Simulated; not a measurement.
**SrC$_{2}$: distorted cells**

Level of theory: DFT PBEsol, scalar-relativistic, plane waves, PAW.

Plane waves to 420 eV, a k mesh through Γ of 9×9×9 on the computed 3-atom cell and Gaussian smearing (0.02 eV); no spin polarisation.

Reference cell:

```xyz
3
Lattice="2.5173 1.4534 2.3067 -2.5173 1.4534 2.3067 0.0000 -2.9068 2.3067" Properties=species:S:1:pos:R:3 pbc="T T T"
Sr    0.0000    0.0000    0.0000
C     0.0000    0.0000    4.0936
C     0.0000    0.0000    2.8264
```

Each variant moves atoms of this cell by the vectors given, if any (Å), and then applies a symmetric strain (tensor components, Cartesian axes). The reference cell isn't relaxed at this level. Energies are per atom at zero smearing, counted from the lowest variant. Pressure is positive in compression.

1. strain (xx yy zz yz xz xy, %) -4.40 -4.40 -1.40 0.00 0.00 0.00; moves: C2 (0.000, 0.000, 0.037); C3 (0.000, 0.000, -0.037)
2. strain (xx yy zz yz xz xy, %) -0.26 -1.42 -0.45 0.08 0.14 1.00; moves: Sr1 (0.015, 0.008, -0.014); C2 (-0.020, -0.012, -0.021); C3 (0.006, 0.003, 0.035)
3. no strain; moves: Sr1 (0.000, 0.045, 0.000)
4. strain (xx yy zz yz xz xy, %) 6.88 6.88 0.88 0.00 0.00 0.00; moves: C2 (0.000, 0.000, 0.184); C3 (0.000, 0.000, -0.184)
5. strain (xx yy zz yz xz xy, %) 0.36 0.36 -5.63 0.00 0.00 0.00; moves: C2 (0.000, 0.000, 0.306); C3 (0.000, 0.000, -0.306)
6. strain (xx yy zz yz xz xy, %) 3.21 3.21 4.71 0.00 0.00 0.00; moves: C2 (0.000, 0.000, -0.037); C3 (0.000, 0.000, 0.037)
7. no strain; moves: Sr1 (0.081, 0.036, 0.015)

| variant | ΔE (meV/atom) | P (GPa) | largest force (eV/Å) | gap on mesh (eV) | space group |
| --- | --- | --- | --- | --- | --- |
| 1 | ? | ? | ? | ? | ? |
| 2 | 44.2 | 4.21 | 5.22 | 1.76 | Cm |
| 3 | 0.0 | -2.95 | 0.06 | 1.70 | Cm |
| 4 | 941.5 | -17.67 | 9.19 | 0.59 | R-3m |
| 5 | ? | ? | ? | ? | ? |
| 6 | 71.9 | -5.53 | 1.61 | 2.01 | R-3m |
| 7 | 1.0 | -2.87 | 0.09 | 1.71 | P1 |

Task: Give the withheld rows.

Result:
```tsv
variant	ΔE (meV/atom)	P (GPa)	largest force (eV/Å)	gap on mesh (eV)	space group
1	34.4	-2.02	3.69	1.22	R-3m
5	1387.5	-6.90	9.40	0.23	R-3m
```

An odd mesh misses points on the zone edge, so a gap read on it can be too wide.

Time and hardware: 7 timed runs behind this (PBEsol single point; inputs of 3 atoms) took 2.4 to 30 s of wall time each (median 11 s), on one thread (processor not recorded). The program was a development build.
